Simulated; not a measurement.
AlGaAs₂: enthalpy under pressure, worked through

Theory: DFT PBEsol, scalar-relativistic, plane waves, PAW. (420 eV cutoff, 12×12×12 k-mesh, Gaussian smearing of 0.02 eV, no spin polarisation)

Reference structure (relaxed):

```yaml
crystal:
  lattice:
    - [2.00427, 1.15717, 6.54431]
    - [-2.00427, 1.15717, 6.54431]
    - [0.00000, -2.31433, 6.54431]
  atoms:
    - { symbol: Al, position: [0.99977, 0.99977, 0.99977] }
    - { symbol: Ga, position: [0.50013, 0.50013, 0.50013] }
    - { symbol: As, position: [0.12500, 0.12500, 0.12500] }
    - { symbol: As, position: [0.62509, 0.62509, 0.62509] }
```

Cell and atoms were relaxed at each target pressure within the start's symmetry (R3m), at zero temperature; other phases can be more stable under pressure. H = E + PV with P the target; E is the free energy at the smearing used, whose derivative the pressure is, per atom and counted from zero pressure.

```csv
P (GPa),V (Å³/atom),E − E0 (meV),H − H0 (meV)
0,22.767,0.0,0.0
3,21.909,7.6,417.8
8,20.752,46.3,1082.5
15,19.554,131.1,1961.7
30,17.770,375.4,3702.7
60,15.609,963.5,6808.8
```

Problem. Thermodynamics gives dH/dP = V along a relaxed path. Integrate V over P by the trapezoid rule and compare with the computed enthalpies.

Solution. With 1 eV/Å³ = 160.22 GPa, each step adds the mean volume times ΔP / 160.22:
```
P (GPa)  ∫V dP (meV) H − H0 (meV) difference (meV)
      3        418.3         417.8               0.5
      8       1083.9        1082.5               1.5
     15       1964.4        1961.7               2.7
     30       3711.6        3702.7               8.9
     60       6836.6        6808.8              27.8
```

V(P) curves upward, so the trapezoid rule runs high; integrating a smooth curve through the same points (P as a polynomial of degree 4 in ln V) puts that excess at about 26.9 meV at 60 GPa, against the 27.8 meV found.

Problem. At 60 GPa, how much of the enthalpy change is stored energy and how much is the PV term?

Solution. E rises by 964 meV/atom and PV is 60 × 15.609 / 160.22 = 5845 meV/atom, so PV makes 86 % of ΔH. So between rival structures at high pressure a small difference in volume can outweigh the difference in energy: 1 % of this volume is worth 58.5 meV/atom at this pressure.

Problem. What bulk modulus do the lowest pressures give?

Solution. From the pressures that the runs reached, -2.99 GPa (23.858 Å³) and 2.94 GPa (21.909 Å³), B = −ΔP/Δln V = 5.93 / 0.0852 = 70 GPa, a mean over that range.

Problem. The gap is 0.541 eV at -2.99 GPa and 1.040 eV at 2.94 GPa. What pressure coefficient and volume deformation potential follow?

Solution. dE_g/dP = 84.1 meV/GPa, and a_V = dE_g/d ln V = −B dE_g/dP = -5.85 eV. A gap that opens under pressure, with a_V of several eV below zero, is what an s-like antibonding conduction edge gives, since compression pushes it up. If the edges move to other points of the zone within the range, this is a mean of two slopes. Gaps are Kohn–Sham gaps over the whole zone.

The enthalpy rises mainly through the PV term, but the stored energy takes a growing share at every step. Near equilibrium the energy is quadratic in pressure while PV is linear, so compression starts out almost free and becomes costly as bonds shorten and Pauli repulsion stiffens the lattice. The smooth volume curve gives no sign of a collapse to denser packing. Since GaAs and AlAs both leave fourfold coordination well below the highest pressure here, the upper points probably follow a metastable continuation of the tetrahedral network.

The opening gap argues against an X-like conduction edge, which would normally sink under pressure. Alternating Al and Ga layers along the threefold axis fold an L state onto Γ, and the two can mix, so the edge probably has Γ–L character rather than that of a pure zone-centre state. The positive slope shouldn't be extrapolated to high pressure, where X-derived states can take over the conduction edge and reverse the trend.

Timing: 13 of the runs behind this (inputs of 4 atoms) took 78 s to 7.1 min of wall time each (median 1.8 min), on 1 to 2 threads of Intel Xeon at 2.5 GHz (Skylake/Cascade Lake) or Intel Xeon at 2.7 GHz. Of these: PBEsol cell relaxation, 93 s on 2 threads. Launch command of the longest: `dft run input.yaml --threads 1 --pin off --max-ram 2560MiB --backend cpu --events-out ev --progress --plain --runs-dir out`. The hosts were shared with other jobs. The program was a development build.
